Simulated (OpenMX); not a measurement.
Crystal: PtS.

```
Pt S
1.0
     3.49446    0.00000    0.00000
     0.00000    3.49446    0.00000
     0.00000    0.00000    6.11629
Pt S
2 2
Direct
  0.00000 0.50000 0.00000
  0.50000 0.00000 0.50000
  0.00000 0.00000 0.25000
  0.00000 0.00000 0.75000
```

The cell comes from a database or a generator and needn't be the stable form of this composition.

Base run:

| Property | Result |
| --- | --- |
| Program | OpenMX 3.8.5 |
| Functional | PBE |
| Dispersion | D4 |
| Potentials or basis | OpenMX 2013 PBE set, Pt7.0-s3p2d2f1, S7.0-s2p2d1f1, grid cutoff 400 Ry |
| k mesh | 7 × 7 × 5 |
| Occupations | fermi-dirac, width 0.05 eV |
| Spin | no spin polarisation |

Its results: band gap on the k mesh 0.30 eV, direct; pressure 1.2 GPa; largest force 0.011 eV/Å.

Problem. After a change of settings the same cell gave: band gap on the k mesh 0.30 eV, direct; pressure 5.3 GPa; largest force 0.011 eV/Å. Which change was it?
A. dispersion from D4 to D3(BJ)
B. dispersion from D4 to D3
C. dispersion from D4 to none

Solution. C.

Dispersion adds attraction, which lowers the pressure at fixed volume and, as a term added to the energy, leaves the levels alone.

Caveats: spin-orbit coupling is left out, which moves the levels of the heavy elements; an odd mesh through Γ misses points on the zone boundary, where band edges often lie; the basis of atomic orbitals isn't converged, which shifts pressures, moduli and gaps.

Wall time of the runs with 4 atoms in the input: PBE+D4 single point, 3.7 min; PBE+D3(BJ) single point, 3.7 min; PBE single point, 3.8 min; PBE+D3 single point, 3.8 min. They ran on one thread of Arm Neoverse V2. This isn't a like-for-like benchmark. The hosts were shared, so the times are rough.
